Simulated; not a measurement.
Runs of the program on CdS. Symmetry: Fm-3m, No. 225, cubic system. Conventional cell: a = 5.506 Å, b = 5.506 Å, c = 5.506 Å, α = 90.00°, β = 90.00°, γ = 90.00°. Cd (site symmetry m-3m) is surrounded by 6 S at 2.75 Å. S (site symmetry m-3m) has 6 Cd at 2.75 Å as nearest neighbours. Measurements of this composition are mostly on another form, of space group No. 186.

```csv
task,level,potentials or basis,k mesh,cutoff (eV),phonons,basis error allowed,mesh quality,gap on the mesh (eV),pressure (GPa)
single point,PBE0,all-electron PAW datasets made for the crystal,4 × 4 × 4,290,-,-,coarse,1.92,-2.0
phonons,PBEsol,all-electron PAW datasets made for the crystal,8 × 8 × 8,290,method dfpt,-,not flagged,(a),-
single point,HSE06,all-electron PAW datasets made for the crystal,4 × 4 × 4,290,-,-,coarse,(c),-1.9
band structure,LDA,"all-electron LAPW, scalar-relativistic",8 × 8 × 8,205,-,0.001 eV/atom,not flagged,-,-6.9
band structure,r2SCAN,"all-electron LAPW, scalar-relativistic",8 × 8 × 8,205,-,0.001 eV/atom,not flagged,(b),-2.2
```

Alike in all rows: no spin polarisation; cell as given; smearing fermi-dirac 0.05 eV.

Problem. Estimate the missing entries.

Solution. (a) 0.14; (b) 0.76; (c) 1.23.

Caveats: some runs use coarse meshes; the program warned that the printed levels may be off, so bands, gaps and densities of states are rough (some runs).

A k mesh can miss the band edges, and the runs leave out spin-orbit coupling on Cd.

The runs don't all hold the same shells in valence.

Runs at the PBE level aren't shown here.

Wall times: LDA band structure (2 atoms), 5.8 s; r2SCAN band structure (2 atoms), 6.8 s; HSE06 single point (2 atoms), 27 s; PBE0 single point (2 atoms), 28 s; PBEsol phonon run, 60 s. They ran on one thread of Arm Neoverse V1 or Intel Xeon 6975P-C (Granite Rapids). This isn't a like-for-like benchmark. The hosts were shared with other jobs. The program was a development build.
